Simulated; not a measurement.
# PaCl5: a workflow

Method: r²SCAN, scalar-relativistic; no spin polarisation; PAW, 500 eV, Γ-centred 4×4×4 mesh, 0.05 eV Gaussian smearing; PAW files: the program's generated set soft_2.

The chain of runs began from a cell as deposited in COD, expanded in volume.

The start:

```
Pa Cl
1.0
     4.08855   -5.82247    0.00000
     4.08855    5.82247    0.00000
    -2.27774    0.00000    8.26928
Pa Cl
2 10
Cartesian
  3.5191 -4.9875 2.0673
  2.3802 4.9875 6.2020
  3.5191 -2.4629 2.0673
  2.3802 2.4629 6.2020
  1.8347 0.7418 2.7826
  5.2036 0.7418 1.3520
  4.0647 -0.7418 5.4867
  0.6958 -0.7418 6.9173
  2.7618 -4.3203 4.6506
  1.9987 -4.3203 7.7533
  3.1376 4.3203 3.6186
  3.9006 4.3203 0.5160
```

The runs in order:

```
run        level  k-mesh                                   kind  V (Å³/atom)  P (GPa)  E − E(final) (meV/atom)  gap on the mesh (eV)
  1  PBE, 420 eV   4×4×4                             fixed cell        32.81     -0.9                        –                  2.28
  2  PBE, 420 eV   4×4×4  shape and atoms relaxed, volume fixed        32.81      0.5                        –                  2.40
  3  PBE, 420 eV   4×4×4  shape and atoms relaxed, volume fixed        32.92      0.5                        –                  2.39
  4       r²SCAN   4×4×4  shape and atoms relaxed, volume fixed        32.92      0.0                      0.0                  2.70
  5       r²SCAN   4×4×4  shape and atoms relaxed, volume fixed        32.92     -0.1                      0.0                  2.69
```

At this volume the pressure is -0.07 GPa.

The final structure (symmetry read at 0.01 Å). It takes space group C2/c (No. 15, monoclinic). Conventional cell: a = 8.265 Å, b = 11.764 Å, c = 8.457 Å, α = 90.00°, β = 106.10°, γ = 90.00°. Pa (site symmetry 2) has 7 Cl at 2.48 to 2.79 Å as nearest neighbours. Cl (site symmetry 2) has 1 Pa at 2.50 Å as nearest neighbours. Cl (site symmetry 1) is surrounded by 1 Pa at 2.48 Å. Cl (site symmetry 1) has 2 Pa at 2.74 to 2.79 Å and 1 Cl at 3.14 Å as nearest neighbours. (Shells end 15 % past the nearest neighbour.)

- At the final geometry the gap, band path included, is 2.69 eV.
- The runs in the table took roughly 16 core-minutes.

**Reading the result.**

Within 0.6 eV of the edges the projected states are 93 % Cl 3p at the top of the valence band and 91 % Pa 5f at the bottom of the conduction band. Crossing the gap moves an electron from the anion's filled p shell to the metal's empty orbitals, as in ionic insulators.

These numbers lack spin–orbit coupling. The structure is built of weakly bound chains, and this functional has no dispersion term, so their spacing and all that hangs on it (volume, the soft elastic constants, low modes, dielectric constants) are poorly given.
